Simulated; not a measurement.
Crystal: Mg3Fe.

```xyz
4
Lattice="2.9334 0.0000 0.0000 0.0000 4.6696 0.0000 0.0000 0.0000 5.1488" Properties=species:S:1:pos:R:3 pbc="T T T"
Fe    0.0000    0.0000    0.8177
Mg    0.0000    2.3348    4.4169
Mg    1.4667    2.3348    1.6485
Mg    1.4667    0.0000    3.4146
```

The cell comes from a database or a generator and needn't be the stable form of this composition.

Base run:

| Quantity | Value |
| --- | --- |
| Program | unnamed code |
| Functional | PBE |
| Potentials or basis | built-in PAW |
| Cutoff | 420 eV (not typed: the program's choice for these potentials) |
| k mesh | 8 × 5 × 5 |
| Occupations | fermi-dirac, width 0.05 eV |
| Spin | collinear spin, ferromagnetic start |
| Starting moments | [2.2, 0.0, 0.0, 0.0] μB |
| Fixed moment | 2.2 μB |

Its results: pressure 2.8 GPa; site moments Fe +2.41; Mg -0.01, -0.04, -0.06 μB; largest force 0.143 eV/Å.

Q: The run is repeated on the same cell with these changes: fixed moment from 2.2 μB to 3 μB; moments at the start from [2.2, 0.0, 0.0, 0.0] to [3.0, 0.0, 0.0, 0.0]. What comes out?

A: Pressure 4.4 GPa; site moments Fe +2.79; Mg +0.05, +0.00, -0.00 μB; largest force 0.280 eV/Å.

Caveats: the total moment is fixed, so each spin has its own Fermi level; the thresholds are loose for stress.

Cost: of two timed runs behind this (PBE single point; inputs of 4 atoms), the shorter took 14 s of wall time and the longer 15 s, on 2 threads of Arm Neoverse V1. Launch command: `dft run input.yaml --threads 2 --pin off --max-ram 5632MiB --backend cpu --events-out ev --progress --plain --runs-dir out`. The hosts were shared with other jobs. The program was a development build.
